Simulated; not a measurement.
## GaSe: predicting SCF behaviour

The cell (8 atoms) is GaSe in the coordinates of a database entry, unrelaxed (space group P6_3/mmc). Forces or pressure are large there, so the entry is far from the computed equilibrium and may be faulty or of a sample under other conditions. Source: COD entry 9008968; the sample's temperature and pressure aren't taken into account, and it need not be the stable phase.

```
Ga Se
1.0
     3.74200    0.00000    0.00000
    -1.87100    3.24067    0.00000
     0.00000    0.00000   15.91900
Ga Se
4 4
Direct
  0.33333 0.66667 0.17700
  0.66667 0.33333 0.67700
  0.33333 0.66667 0.32300
  0.66667 0.33333 0.82300
  0.33333 0.66667 0.60000
  0.66667 0.33333 0.10000
  0.33333 0.66667 0.90000
  0.66667 0.33333 0.40000
```

Numbers behind element symbols give the atom's place in this list.

Method: DFT, PBE, PAW, plane waves, scalar-relativistic.

```yaml
plane_wave_cutoff: 420 eV
k_point_mesh: 7×7×2 (Γ-centred)
occupations: Fermi–Dirac smearing, 0.05 eV
spin: off
```

The starting density is a sum of atomic densities corrected by a trained network, so it is already close to self-consistency.

Gaps of semilocal functionals run low against measured ones.

Default run: converged in 7 iterations, with a gap of 1.21 eV on the k-mesh. The search for lower states is off, and runs that name a mixer don't switch to direct minimisation.

Q: Outcome with Fermi–Dirac width 0.001 eV, no switch to direct minimisation (limit 50 iterations)?

A: Converged in 7 iterations: free energy unchanged, zero-width estimate unchanged.

Q: Outcome with linear mixing, β 0.7, no preconditioner (limit 50 iterations)?

A: Cut off at the time limit after 40 iterations. The run falls into a cycle of 2 steps and the residual stays around 4e+04 eV: the energy estimate swings by 6100 eV, as each step overshoots and the next one undoes it.

Q: Outcome with tetrahedron occupations (limit 50 iterations)?

A: Converged in 7 iterations: free energy unchanged, zero-width estimate unchanged.

Q: Outcome with cutoff 350 eV (limit 50 iterations)?

A: Converged in 7 iterations: free energy shifted by +3.9 meV/atom, forces change by up to 0.003 eV/Å.

Launched as:
```sh
dft run input.yaml --threads 2 --pin off --max-ram 5120MiB --backend cpu --events-out ev --progress --plain --runs-dir out
```

Machine: 2 threads of Intel(R) Xeon(R) Platinum 8488C (Sapphire Rapids) (shared host).

Q: About how long does the default run take there, and how much memory does it need?

A: 4.3 s, 0.65 GiB (7 iterations, 16 k-points after symmetry).
